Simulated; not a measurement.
## What DFT gives for KYS₂

```
Y K S
1.0
     4.08070    0.00000    0.00000
    -2.04035    3.53399    0.00000
     0.00000   -2.35599    7.40188
Y K S
1 1 2
Cartesian
  2.0404 -1.1780 3.7009
  0.0000 0.0000 0.0000
  0.0000 0.0000 5.2059
  2.0404 1.1780 2.1960
```

Level: r2SCAN, no spin polarisation; 500 eV; 8×8×8 Γ-centred mesh; fermi-dirac occupations (width 0.1 eV); the program, fixed geometry.

(1) Which atom feels the largest force, and which way?

(2) Give the Bader charges.

(3) Describe some of the short contacts.

(4) Which orbitals make up the band edges?

(5) Is there a gap, and of what kind?

(6) What does the stress say?

Origin: a database entry at a rescaled volume.

It took 81 s on 1 thread of Intel(R) Xeon(R) Platinum 8259CL CPU @ 2.50GHz (Skylake/Cascade Lake) (shared host), peak memory 0.71 GiB, starting from a saved density. The time holds forces, stress, Bader, DOS, bands, ELF.

Results:

(1) The largest is on S3 (and as large on other atoms): 0.19 eV/Å, components (0.00, 0.00, -0.19). It makes 57° with the line to a nearest neighbour, Y1 at 2.80 Å.

(2) Bader charges in e: K +0.81, Y +2.06, S -1.44. In the mean Y gives up most and S takes most.

(3) Y–S at 2.80 Å: least valence density 0.26 e/Å³ and ELF 0.20 there. K–S at 3.22 Å: least valence density 0.08 e/Å³ and ELF 0.03 there, a closed-shell (ionic or weak) contact. Both are smooth PAW fields, read partly inside the augmentation spheres.

(4) Within 0.7 eV of the edges, the states project mainly on S p (94 %) below the gap and on Y d (77 %) above it.

(5) The gap is 2.77 eV, indirect (the least direct gap found is 3.45 eV).

(6) The pressure is -1.7 GPa (compression positive), so with the atoms held at these fractions the cell would first shrink.
